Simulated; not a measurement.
YbI2:

```xyz
3
Lattice="4.4957 0.0000 0.0000 -2.2478 3.8934 0.0000 0.0000 0.0000 7.6970" Properties=species:S:1:pos:R:3 pbc="T T T"
Yb    0.0000    0.0000    0.0000
I     2.2478    1.2978    1.7771
I     0.0000    2.5956    5.9199
```

The cell comes from a database or a generator and needn't be the stable form of this composition.

Base run:

```yaml
Program: an electronic-structure code
Functional: LDA
Potentials_or_basis: built-in PAW
Cutoff: "420 eV (not typed: the program's choice for these potentials)"
k_mesh: 4 × 4 × 2
Occupations: fermi-dirac, width 0.05 eV
Spin: collinear spin, ferromagnetic start
Starting_moments: "[1.0, 0.0, 0.0] μB"
```

Its results: band gap on the k mesh 0.87 eV, indirect (least direct gap 0.90 eV); pressure -2.3 GPa; net moment 0.00 μB per cell; largest force 0.338 eV/Å.

Task: The run is repeated on the same cell with these changes: functional from LDA to PBEsol. What comes out?

Result: Band gap on the k mesh 0.85 eV, indirect (least direct gap 0.89 eV); pressure -1.2 GPa; net moment 0.00 μB per cell; largest force 0.187 eV/Å.

PBEsol binds less tightly than LDA, so the same cell stands under more pressure.

Caveats: spin-orbit coupling is left out, which moves the levels of the heavy elements; without U or exact exchange the f levels are misplaced, which can shift volumes; the PAW data sets come from PBE, with cores solved anew for the run's functional, which leaves a small shift of forces and pressure; the density of states is complete only up to the lowest level of the last band computed; the starting moments weren't kept; this functional lacks dispersion, which binds the layers, so the pressure and a relaxed spacing across them are unreliable (some runs).

A k mesh can miss the band edges.

Time and hardware: of two timed runs behind this (inputs of 3 atoms), the shorter took 6.8 s of wall time and the longer 7.2 s, on 2 threads of Arm Neoverse V2. Launch command: `dft run input.yaml --threads 2 --pin off --max-ram 5632MiB --backend cpu --events-out ev --progress --plain --runs-dir out`. The hosts were shared, so the times are rough. The program was a development build.
